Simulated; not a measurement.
P2W:

```
W P
1.0
     1.58245   -5.57995    0.00000
     1.58245    5.57995    0.00000
     0.00000    0.00000    4.97320
W P
2 4
Cartesian
  1.5824 4.5405 2.4866
  1.5824 -4.5405 0.0000
  1.5824 2.2543 1.4935
  1.5824 -2.2543 3.9801
  1.5824 0.7823 3.0670
  1.5824 -0.7823 0.5804
```

```yaml
Program: an electronic-structure code
Task: relaxation of cell and atoms
Functional: RPBE
Potentials_or_basis: built-in PAW
Cutoff: "420 eV (not typed: the program's choice for these potentials)"
k_mesh: 9 × 9 × 6
Occupations: fermi-dirac, width 0.05 eV
Spin: no spin polarisation
```

At the start: volume 14.64 Å³/atom.

Question: How do energy, volume and symmetry change on relaxing?

Answer: It ends after 6 steps and the volume is 15.10 Å³/atom (+3.2 %); space group Cmc2_1 (No. 36, to 0.05 Å).

The path:
| step | energy change (eV) | largest force (eV/Å) | volume (Å³) |
| --- | --- | --- | --- |
| 1 | 0.0000 | 0.1521 | 87.83 |
| 2 | -0.0345 | 0.2577 | 91.89 |
| 3 | -0.0516 | 0.1056 | 90.70 |
| 4 | -0.0523 | 0.0380 | 90.58 |
| 5 | -0.0524 | 0.0036 | 90.63 |
| 6 | -0.0533 | 0.0035 | 90.63 |

Final structure:
```
W P
1.0
     1.60257   -5.63007    0.00000
     1.60257    5.63007    0.00000
     0.00000    0.00000    5.02225
W P
2 4
Direct
  0.09340 0.90660 0.49982
  0.90660 0.09340 0.99982
  0.29845 0.70155 0.29992
  0.70155 0.29845 0.79992
  0.43049 0.56951 0.61726
  0.56951 0.43049 0.11726
```

Caveat: the plane-wave basis is chosen anew once the cell has moved, so the energies of steps on either side of that aren't comparable; the PAW data sets come from PBE, with cores solved anew for the run's functional, which leaves a small shift of forces and pressure.

Time and hardware: the RPBE cell relaxation behind this (6 atoms in its input) took 2.3 min of wall time on 2 threads of AMD EPYC 7R43 (Zen 3), with a peak memory of 0.55 GiB. The command was `dft run input.yaml --threads 2 --pin off --max-ram 5632MiB --backend cpu --events-out ev --progress --plain --runs-dir out`. The host was shared, so the time is rough. The program was a development build.
